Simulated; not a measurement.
## Calculated with an electronic-structure code: RhPb2, vacancy hop by nudged elastic band

The input file (plane waves):

```yaml
crystal:
  lattice:
    - [-6.72538, 6.72538, 5.87589]
    - [6.72538, -6.72538, 5.87589]
    - [3.36269, 3.36269, -2.937945]
  atoms:
    - { symbol: Rh, position: [0.12852205, 0.125193, 0.00252546] }
    - { symbol: Rh, position: [0.37687164, 0.37489403, -0.00208102] }
    - { symbol: Pb, position: [0.33477049, 0.08086909, 0.83447205] }
    - { symbol: Pb, position: [0.08303854, 0.16486676, 0.5000705] }
    - { symbol: Pb, position: [0.16686715, 0.41764375, 0.16904379] }
    - { symbol: Pb, position: [0.41357137, 0.32919061, 0.49924202] }
    - { symbol: Rh, position: [0.12496483, 0.62413308, -0.00165143] }
    - { symbol: Rh, position: [0.37641545, 0.87769316, 0.00454063] }
    - { symbol: Pb, position: [0.33322962, 0.58307411, 0.83716012] }
    - { symbol: Pb, position: [0.08358912, 0.66852845, 0.50392061] }
    - { symbol: Pb, position: [0.16822435, 0.92049672, 0.16899356] }
    - { symbol: Pb, position: [0.41404286, 0.82845891, 0.49696293] }
    - { symbol: Rh, position: [0.62574723, 0.12642675, 0.00450594] }
    - { symbol: Rh, position: [0.87760202, 0.3750626, 0.00338652] }
    - { symbol: Pb, position: [0.83574278, 0.08295676, 0.83483685] }
    - { symbol: Pb, position: [0.66726108, 0.41525899, 0.17433493] }
    - { symbol: Pb, position: [0.91528124, 0.33431814, 0.49790979] }
    - { symbol: Rh, position: [0.6291015, 0.62509426, -0.00031918] }
    - { symbol: Rh, position: [0.8773937, 0.87811243, 0.0027769] }
    - { symbol: Pb, position: [0.83246525, 0.58386072, 0.83397129] }
    - { symbol: Pb, position: [0.5838562, 0.66586621, 0.49796285] }
    - { symbol: Pb, position: [0.66610305, 0.91773609, 0.16386836] }
    - { symbol: Pb, position: [0.91656775, 0.83268704, 0.49804078] }
kpoints:
  mp_grid: { grid: [2, 2, 3] }
magnetization:
  spin_polarized: false
scf:
  occupations: { method: fermi_dirac, width: 0.05 }
hamiltonian:
  pseudopotentials: { kind: paw }
  xc: pbe
basis:
  ecutwfc: 420
neb:
  images: 3
  relax_end_points: true
  climbing: true
  f_tol: 0.1
  max_iterations: 40
  order_check: false
  final_atoms:
    - { symbol: Rh, position: [0.12852205, 0.125193, 0.00252546] }
    - { symbol: Rh, position: [0.37687164, 0.37489403, -0.00208102] }
    - { symbol: Pb, position: [0.33477049, 0.08086909, 0.83447205] }
    - { symbol: Pb, position: [0.08303854, 0.16486676, 0.5000705] }
    - { symbol: Pb, position: [0.16686715, 0.41764375, 0.16904379] }
    - { symbol: Pb, position: [0.41357137, 0.32919061, 0.49924202] }
    - { symbol: Rh, position: [0.12496483, 0.62413308, -0.00165143] }
    - { symbol: Rh, position: [0.37641545, 0.87769316, 0.00454063] }
    - { symbol: Pb, position: [0.33322962, 0.58307411, 0.83716012] }
    - { symbol: Pb, position: [0.08358912, 0.66852845, 0.50392061] }
    - { symbol: Pb, position: [0.16822435, 0.92049672, 0.16899356] }
    - { symbol: Pb, position: [0.41404286, 0.82845891, 0.49696293] }
    - { symbol: Rh, position: [0.62574723, 0.12642675, 0.00450594] }
    - { symbol: Rh, position: [0.87760202, 0.3750626, 0.00338652] }
    - { symbol: Pb, position: [0.83574278, 0.08295676, 0.83483685] }
    - { symbol: Pb, position: [0.66726108, 0.41525899, 0.17433493] }
    - { symbol: Pb, position: [0.58619359, 0.17289217, 0.50546986] }
    - { symbol: Rh, position: [0.6291015, 0.62509426, -0.00031918] }
    - { symbol: Rh, position: [0.8773937, 0.87811243, 0.0027769] }
    - { symbol: Pb, position: [0.83246525, 0.58386072, 0.83397129] }
    - { symbol: Pb, position: [0.5838562, 0.66586621, 0.49796285] }
    - { symbol: Pb, position: [0.66610305, 0.91773609, 0.16386836] }
    - { symbol: Pb, position: [0.91656775, 0.83268704, 0.49804078] }
```

Launch command:

```bash
dft run input.yaml --threads 4 --pin off --max-ram 8192MiB --backend cpu --events-out ev --progress --plain --runs-dir out
```

Origin of the cell: a database entry, scaled a little.

The cell is 2×2×1 cells of RhPb2 with one Pb taken out; atom 17 (Pb) hops into the empty site, 3.31 Å away before the end points are relaxed. All atoms were shaken by about 0.02 Å first.

Output (shortened):

```
Warning: neb: disabling space-group detection — the band's intermediate images generally break the endpoint symmetry, so no spatial operation reduces the k-mesh or symmetrises the density, ex […]
Pseudopotentials: kind: paw
Pseudopotential: Rh, paw, valence charge 17, recommended cutoff 420 eV (normal), Rh.paw
Pseudopotential: Pb, paw, valence charge 14, recommended cutoff 420 eV (normal), Pb.paw
Functional definition: PBE
  exchange = pbe_x(kappa = kappa, mu = beta*pi^2/3)
  correlation = pbe_c(beta = beta)
parallel-image band execution: 3 concurrent image workers
NEB image 0
Crystal: 23 atoms, lattice volume = 531.542 Å³
Basis set: ecut = 420 eV, 10385 PW (Γ), exchange–correlation on 150×150×80 points (8 copies of the dense FFT grid, shifted against one another)
Bands: 208, of which v1, the nominal top of the filled ones, is band 173 counted from 1 (172 counted from 0)
[… 6 lines left out …]
Initial density: superposition of atomic densities (neutral atoms: chi_scale 0, normalization atom), corrected by the library's trained network
Functional: x = pbe(κ = 0.804, μ = 0.219515), c = pbe(β = 0.066725)
SCF iter   1: F=—  HF=-229819.236424 eV  Δρ=4.50e-3  dr2=1.68e-1  defer=98
SCF iter   2: F=—  HF=-229819.237702 eV  Δρ=2.05e-3  dr2=2.87e-2  defer=158
SCF iter   3: F=—  HF=-229819.233627 eV  Δρ=6.42e-4  dr2=3.09e-3  defer=158
SCF iter   4: F=—  HF=-229819.233002 eV  Δρ=1.58e-4  dr2=1.38e-4  defer=158
SCF iter   5: F=—  HF=-229819.233017 eV  Δρ=4.23e-5  dr2=1.24e-5  defer=158
SCF iter   6: F=—  HF=-229819.233899 eV  Δρ=1.24e-5  dr2=8.26e-7  defer=158
SCF iter   7: F=-229819.233899 eV  HF=-229819.233899 eV  Δρ=3.30e-6  dr2=6.09e-8
NEB iter   1: max|band force component| = 1.324e0 eV/Å  barrier→ = 0.9675 eV  barrier← = 0.9675 eV  Δτ_max = 0.1955 Å  (41 SCF iters)
NEB iter   2: max|band force component| = 5.187e-1 eV/Å  barrier→ = 0.6674 eV  barrier← = 0.6675 eV  Δτ_max = 0.1018 Å  (25 SCF iters)
NEB iter   3: max|band force component| = 1.041e-1 eV/Å  barrier→ = 0.5393 eV  barrier← = 0.5394 eV  CI = image 2  Δτ_max = 0.0204 Å  (21 SCF iters)
NEB iter   4: max|band force component| = 5.912e-2 eV/Å  barrier→ = 0.5331 eV  barrier← = 0.5331 eV  CI = image 2  Δτ_max = 0.0000 Å  (19 SCF iters)
--- NEB band (5 images, 4 band iterations, 106 SCF iterations, 76 more in tests of the images' electronic states and relaxations of end points) ---
  forward barrier  = 0.533094 eV
  backward barrier = 0.533137 eV
  lagrangian_above_aufbau_ev (what the smearing adds, to first order; not taken off the barriers): saddle image -0.059577 eV, end points -0.058197 and -0.057951 eV
  climbing image's point = of an order that was not read
  energies are F+E_penalty+E_count in eV, relative to image 0
  image     s (Å)  Δ vs image 0  max|band force component| (eV/Å)
      0    0.0000      0.000000                                 —
      1    0.7490      0.271320                          4.590e-2
  *   2    1.4985      0.533094                          5.912e-2
      3    2.2478      0.271334                          4.496e-2
      4    2.9968     -0.000043                                 —
```

The converged band:

| image | path over all atoms (Å) | ΔF (eV) | Pb x | y | z (Å) |
| --- | --- | --- | --- | --- | --- |
| 0 | 0.00 | 0.000 | -2.12 | 5.57 | 5.67 |
| 1 | 0.75 | 0.271 | -1.89 | 5.32 | 5.07 |
| 2 | 1.50 | 0.533 | -1.68 | 5.05 | 4.41 |
| 3 | 2.25 | 0.271 | -1.47 | 4.78 | 3.74 |
| 4 | 3.00 | 0.000 | -1.24 | 4.54 | 3.15 |

Highest image (2), forces in eV/Å:

```xyz
23
Lattice="-6.725 6.725 5.876 6.725 -6.725 5.876 3.363 3.363 -2.938" Properties=species:S:1:pos:R:3:forces:R:3 pbc="T T T" image=2
Rh   -0.009    0.057    1.480   -0.004    0.017    0.016
Rh    0.009   -0.040    4.399    0.003   -0.017   -0.016
Pb    1.118    4.533    0.003    0.012    0.005    0.008
Pb    2.343    1.051   -0.032   -0.003   -0.005    0.001
Pb    2.244   -1.154    2.937   -0.012   -0.005   -0.008
Pb    1.019    2.328    2.972    0.003    0.005   -0.001
Rh    3.465   -3.298    4.402    0.025   -0.007   -0.013
Rh    3.260   -3.410    7.352   -0.025    0.007    0.013
Pb    4.436    1.075    2.888   -0.006    0.003    0.012
Pb    5.624   -2.128    2.832    0.011   -0.001   -0.013
Pb    5.651   -4.421    5.928    0.006   -0.003   -0.012
Pb    4.464   -1.217    5.984   -0.011    0.001    0.013
Rh   -3.508    3.165    4.434    0.059   -0.019    0.012
Rh   -3.217    3.577    7.320   -0.059    0.019   -0.011
Pb   -2.148    7.927    2.911    0.020    0.013    0.002
Pb   -1.215    2.178    5.905   -0.021   -0.013   -0.002
Pb   -1.682    5.053    4.408    0.000    0.000    0.000
Rh   -0.026    0.010    7.340   -0.004   -0.010   -0.012
Rh    0.025    0.007   10.290    0.005    0.010    0.012
Pb    1.136    4.479    5.955    0.007   -0.015    0.012
Pb    2.254    1.088    5.860    0.000    0.003   -0.003
Pb    2.226   -1.099    8.737   -0.007    0.015   -0.011
Pb    1.108    2.291    8.832    0.000   -0.003    0.003
```

Barrier of this path: 0.53 eV forwards, 0.53 eV backwards, after 4 band iterations.

Caveats: no moments, though an odd count or open d shells may carry them; no spin-orbit coupling, though heavy elements are present; the k mesh is coarse if the cell is a metal; a small cell with a neutral vacancy and no spin, whose shape can make like sites unlike; the cell is held at a rescaled volume, and strain moves barriers; the hop was drawn among near neighbours and need not be the easiest path; few images and a loose tolerance, and neither the top nor the ends were tested for their order.

The run took 6.8 min on 4 threads of Intel(R) Xeon(R) Platinum 8488C (Sapphire Rapids) (shared host), peak memory 4.3 GiB, from the program's own first density.
